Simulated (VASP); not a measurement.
# Si2N2O (Cmc2_1) in VASP: Born charges and dielectric tensor with LDA

Aim: the Born charges and dielectric tensor of Si2N2O with LDA.

All numbers are computed with VASP 6.6.1; they aren't measurements. Logs are shortened: lines on timing, memory, paths and dates and some standing lists are left out, and cuts for length are marked.

## Step 1: The structure

It takes space group Cmc2_1 (No. 36, orthorhombic). The conventional cell has a = 8.867 Å, b = 5.487 Å, c = 4.835 Å, α = 90.00°, β = 90.00°, γ = 90.00°. Si (site symmetry 1) is surrounded by 1 O at 1.62 Å and 3 N at 1.71 to 1.72 Å. N (site symmetry 1) has 3 Si at 1.71 to 1.72 Å as nearest neighbours. O (site symmetry m) is surrounded by 2 Si at 1.62 Å.

The cell comes from a database or a generator and needn't be the stable form of this composition.

## Step 2: Born charges and dielectric tensor, LDA

Contents of INCAR:

```
PREC = Accurate ; ENCUT = 600
EDIFF = 1E-8 ; ISMEAR = 0
SIGMA = 0.02 ; LREAL = F
LASPH = T ; NELM = 60
ALGO = Normal ; ISIF = 2
LWAVE = F ; LCHARG = F
LEPSILON = T ; IBRION = 8
NSW = 1
```

Contents of KPOINTS:

```
regular mesh
0
Gamma
  2 2 2
```

Contents of POSCAR:

```
Si2N2O
1.0
    4.4334200000     -2.7435300000      0.0000000000
    4.4334200000      2.7435300000      0.0000000000
    0.0000000000      0.0000000000      4.8352400000
Si N O
4 4 2
Direct
    0.0264300000      0.3274900000      0.2709600000
    0.9735700000      0.6725100000      0.7709600000
    0.3274900000      0.0264300000      0.7709600000
    0.6725100000      0.9735700000      0.2709600000
    0.0950700000      0.3427100000      0.6158200000
    0.9049300000      0.6572900000      0.1158200000
    0.3427100000      0.0950700000      0.1158200000
    0.6572900000      0.9049300000      0.6158200000
    0.7908800000      0.2091200000      0.2191700000
    0.2091200000      0.7908800000      0.7191700000
```

Potentials or basis: VASP PAW LDA potentials, release 64 (Si, N, O).

Started as:

```console
cat potpaw_LDA.64/Si/POTCAR potpaw_LDA.64/N/POTCAR potpaw_LDA.64/O/POTCAR > POTCAR
mpirun -np 1 vasp_std > vasp.out
```

OUTCAR:

```text
PREC = Accurate
   ENCUT = 600
   EDIFF = 1E-8
   ISMEAR = 0
   LREAL = F
   LASPH = T
   NELM = 60
   ISIF = 2
   LEPSILON = T
   IBRION = 8
   NSW = 1

 ion  position               nearest neighbor table
   1  0.026  0.327  0.271-   9 1.62   5 1.71   6 1.72   7 1.72   3 2.93   3 2.93   2 2.95   2 2.95
                             4 3.03   4 3.03   4 3.14
   2  0.974  0.673  0.771-  10 1.62   6 1.71   5 1.72   8 1.72   4 2.93   4 2.93   1 2.95   1 2.95
                             3 3.03   3 3.03   3 3.14
   3  0.327  0.026  0.771-  10 1.62   7 1.71   8 1.72   5 1.72   1 2.93   1 2.93   4 2.95   4 2.95
                             2 3.03   2 3.03   2 3.14
   4  0.673  0.974  0.271-   9 1.62   8 1.71   7 1.72   6 1.72   2 2.93   2 2.93   3 2.95   3 2.95
                             1 3.03   1 3.03   1 3.14
   5  0.095  0.343  0.616-   1 1.71   2 1.72   3 1.72
   6  0.905  0.657  0.116-   2 1.71   1 1.72   4 1.72
[... 591 lines left out ...]
  7X     2.552385   -2.476688   -1.170499   -1.326321    0.433941    0.503029    4.030158   -0.190904    3.339256    5.158808   -6.185863    3.619781   -0.559673   -0.014195    0.637672   -0.052996    0.050053   -0.004993  -16.349926   11.926756   -7.893260   -0.138756   -0.709626   -0.521646    4.914341   -2.972417    0.054400    1.771980    0.138942    1.436259
  7Y    -2.955023   12.307723    5.842318   -0.542319   -1.856221   -0.032292   -0.273680    4.663758    1.193215   -4.598427   10.325369   -5.209804    0.017300    1.024288   -0.891211   -0.046557    6.688731    0.367054   11.931341  -34.738334   -2.786150   -0.702738    0.670003    0.870172   -3.302578    1.380918    0.347679    0.472682   -0.466236    0.299018
  7Z    -1.488317    4.613096    5.082012   -1.046295    0.472345    0.504216    3.390088    1.170551   15.167062    3.702336   -3.771233    5.130403    0.619165    0.889457    5.041689   -0.012864    0.364883   -0.259623   -7.881609   -2.777439  -35.327545    0.533135   -0.862094    3.800914    0.629249   -0.052376   -0.468336    1.555111   -0.047189    1.329209
  8X    -1.326321    0.433941   -0.503029    2.552385   -2.476688    1.170499    5.158808   -6.185863   -3.619781    4.030158   -0.190904   -3.339256   -0.052996    0.050053    0.004993   -0.559673   -0.014195   -0.637672   -0.138756   -0.709626    0.521646  -16.349926   11.926756    7.893260    1.771980    0.138942   -1.436259    4.914341   -2.972417   -0.054400
  8Y    -0.542319   -1.856221    0.032292   -2.955023   12.307723   -5.842318   -4.598427   10.325369    5.209804   -0.273680    4.663758   -1.193215   -0.046557    6.688731   -0.367054    0.017300    1.024288    0.891211   -0.702738    0.670003   -0.870172   11.931341  -34.738334    2.786150    0.472682   -0.466236   -0.299018   -3.302578    1.380918   -0.347679
  8Z     1.046295   -0.472345    0.504216    1.488317   -4.613096    5.082012   -3.702336    3.771233    5.130403   -3.390088   -1.170551   15.167062    0.012864   -0.364883   -0.259623   -0.619165   -0.889457    5.041689   -0.533135    0.862094    3.800914    7.881609    2.777439  -35.327545   -1.555111    0.047189    1.329209   -0.629249    0.052376   -0.468336
  9X    20.959496   -3.563270    4.157876   -0.248798   -1.558794    0.308111   -0.248798    1.558794   -0.308111   20.959496    3.563270   -4.157876    1.771511   -0.478096    1.555216    4.914522    3.296883   -0.628976    4.914522   -3.296883    0.628976    1.771511    0.478096   -1.555216  -55.273609    0.000000    0.000000    0.480148    0.000000    0.000000
  9Y    -4.379247    2.208672   -0.362275   -0.170733   -0.009442   -0.152159    0.170733   -0.009442   -0.152159    4.379247    2.208672   -0.362275   -0.132226   -0.434813    0.058189    2.979173    1.412293   -0.062981   -2.979173    1.412293   -0.062981    0.132226   -0.434813    0.058189    0.000000   -6.554663    1.221974    0.000000    0.201241   -0.183521
  9Z     3.265019   -0.464639    3.155777   -0.423100   -0.226744   -1.283703    0.423100   -0.226744   -1.283703   -3.265019   -0.464639    3.155777    1.415791   -0.323279    1.323255   -0.074860    0.323712   -0.464216    0.074860    0.323712   -0.464216   -1.415791   -0.323279    1.323255    0.000000    1.210000   -6.021281    0.000000    0.171900    0.559057
 10X    -0.248798   -1.558794   -0.308111   20.959496   -3.563270   -4.157876   20.959496    3.563270    4.157876   -0.248798    1.558794    0.308111    4.914522    3.296883    0.628976    1.771511   -0.478096   -1.555216    1.771511    0.478096    1.555216    4.914522   -3.296883   -0.628976    0.480148    0.000000    0.000000  -55.273609    0.000000    0.000000
 10Y    -0.170733   -0.009442    0.152159   -4.379247    2.208672    0.362275    4.379247    2.208672    0.362275    0.170733   -0.009442    0.152159    2.979173    1.412293    0.062981   -0.132226   -0.434813   -0.058189    0.132226   -0.434813   -0.058189   -2.979173    1.412293    0.062981    0.000000    0.201241    0.183521    0.000000   -6.554663   -1.221974
 10Z     0.423100    0.226744   -1.283703   -3.265019    0.464639    3.155777    3.265019    0.464639    3.155777   -0.423100    0.226744   -1.283703    0.074860   -0.323712   -0.464216   -1.415791    0.323279    1.323255    1.415791    0.323279    1.323255   -0.074860   -0.323712   -0.464216    0.000000   -0.171900    0.559057    0.000000   -1.210000   -6.021281

 Eigenvectors and eigenvalues of the dynamical matrix
   1 f  =   32.428255 THz   203.752733 2PiTHz 1081.690142 cm-1   134.112425 meV
   2 f  =   32.387511 THz   203.496731 2PiTHz 1080.331070 cm-1   133.943921 meV
   3 f  =   29.697062 THz   186.592146 2PiTHz  990.587373 cm-1   122.817126 meV
   4 f  =   29.645156 THz   186.266007 2PiTHz  988.855956 cm-1   122.602458 meV
   5 f  =   29.528745 THz   185.534578 2PiTHz  984.972916 cm-1   122.121022 meV
   6 f  =   28.453649 THz   178.779552 2PiTHz  949.111582 cm-1   117.674786 meV
[... 19 lines left out ...]
  26 f  =    6.429912 THz    40.400329 2PiTHz  214.478778 cm-1    26.591967 meV
  27 f  =    5.305097 THz    33.332905 2PiTHz  176.958977 cm-1    21.940107 meV
  28 f/i=    0.000720 THz     0.004526 2PiTHz    0.024027 cm-1     0.002979 meV
  29 f/i=    0.002793 THz     0.017551 2PiTHz    0.093176 cm-1     0.011552 meV
  30 f/i=    0.003115 THz     0.019571 2PiTHz    0.103897 cm-1     0.012882 meV

 MACROSCOPIC STATIC DIELECTRIC TENSOR IONIC CONTRIBUTION
 ------------------------------------------------------
           2.374277    -0.000000     0.000000
          -0.000000     2.917582     0.000000
           0.000000     0.000000     3.149216
 ------------------------------------------------------

 ELASTIC MODULI CONTR FROM IONIC RELAXATION (kBar)
 Direction    XX          YY          ZZ          XY          YZ          ZX
 --------------------------------------------------------------------------------
 XX       -2411.9607   -165.3073    -10.1062     -0.0000     -0.0000      0.0000
 YY        -165.3073  -2229.5055   -574.6304     -0.0000     -0.0000      0.0000
 ZZ         -10.1062   -574.6304  -2020.1583     -0.0000      0.0000      0.0000
 XY           0.0000     -0.0000     -0.0000   -631.0459      0.0000     -0.0000
 YZ           0.0000     -0.0000      0.0000     -0.0000   -391.3892     -0.0000
 ZX           0.0000      0.0000      0.0000     -0.0000     -0.0000   -376.1635
 --------------------------------------------------------------------------------

 PIEZOELECTRIC TENSOR IONIC CONTR  for field in x, y, z        (C/m^2)
          XX          YY          ZZ          XY          YZ          ZX
  --------------------------------------------------------------------------------
  x     0.00000     0.00000     0.00000    -0.00000     0.00000    -0.36698
  y    -0.00000    -0.00000    -0.00000    -0.00000    -0.60618     0.00000
  z    -0.36326    -0.54114     0.83474    -0.00000    -0.00000     0.00000
```

OSZICAR:

```text
N       E                     dE             d eps       ncg     rms          rms(c)
DAV:   1     0.286033682977E+03    0.28603E+03   -0.26778E+04   360   0.166E+03
DAV:   2    -0.808745620539E+02   -0.36691E+03   -0.35421E+03   492   0.319E+02
DAV:   3    -0.101876658691E+03   -0.21002E+02   -0.20906E+02   432   0.861E+01
[... 12 lines left out ...]
RMM:  11    -0.365990973969E+00    0.37217E-07   -0.25555E-08   655   0.235E-04    0.256E-05
RMM:  12    -0.365991152815E+00   -0.17885E-06   -0.10449E-07   668   0.177E-04    0.858E-06
RMM:  13    -0.365991188801E+00   -0.35986E-07   -0.12962E-07   705   0.164E-04    0.487E-06
RMM:  14    -0.365991204255E+00   -0.15454E-07   -0.14551E-07   711   0.159E-04    0.120E-06
RMM:  15    -0.365991202500E+00    0.17542E-08   -0.34443E-07   681   0.156E-04    0.907E-07
RMM:  16    -0.365991203243E+00   -0.74306E-09   -0.71462E-08   660   0.155E-04    0.192E-07
 Linear response finished
```

Run time: 19 min. Hardware: 1 thread of Intel Xeon Platinum 8488C (Sapphire Rapids), shared host; peak memory 0.35 GiB.

Results:

```
Band gap on the k mesh                                  : 4.99 eV, direct
Electronic dielectric tensor (diagonal)                 : 3.17, 3.50, 3.58
Born charges (mean of the diagonal)                     : Si +3.33; N -2.34; O -1.97 e
Highest phonon frequency at Γ, LO-TO splitting left out : 1082 cm⁻¹
```

Phonon frequencies in cm⁻¹ (negative: imaginary):
| q point | frequencies |
| --- | --- |
| (0.000, 0.000, 0.000) | 0 0 0 177 214 243 268 310 359 394 420 424 443 477 503 617 647 675 723 727 894 901 917 931 949 985 989 991 1080 1082 |

Electronic dielectric tensor:
```
3.17 0.00 0.00
0.00 3.50 0.00
0.00 0.00 3.58
```

Born effective charge tensors (e):
atom 1, Si
```
 3.28  0.02  0.03
 0.37  3.30 -0.02
-0.10  0.00  3.40
```
atom 2, Si
```
 3.28  0.02 -0.03
 0.37  3.30  0.02
 0.10  0.00  3.40
```
atom 3, Si
```
 3.28 -0.02  0.03
-0.37  3.30  0.02
-0.10  0.00  3.40
```
atom 4, Si
```
 3.28 -0.02 -0.03
-0.37  3.30 -0.02
 0.10  0.00  3.40
```
atom 5, N
```
-1.56 -0.50 -0.29
-0.53 -2.70  0.09
-0.22  0.12 -2.77
```
atom 6, N
```
-1.56 -0.50  0.29
-0.53 -2.70 -0.09
 0.22 -0.12 -2.77
```
atom 7, N
```
-1.56  0.50 -0.29
 0.53 -2.70 -0.09
-0.22 -0.12 -2.77
```
atom 8, N
```
-1.56  0.50  0.29
 0.53 -2.70  0.09
 0.22  0.12 -2.77
```
atom 9, O
```
-3.45  0.00  0.00
 0.00 -1.19  0.03
 0.00 -0.03 -1.27
```
atom 10, O
```
-3.45  0.00  0.00
 0.00 -1.19 -0.03
 0.00  0.03 -1.27
```

Caveat: the k mesh is coarse (spacing up to 0.67 Å⁻¹), so the values aren't converged. A hybrid or GW would open this gap; LDA tends to underestimate it.
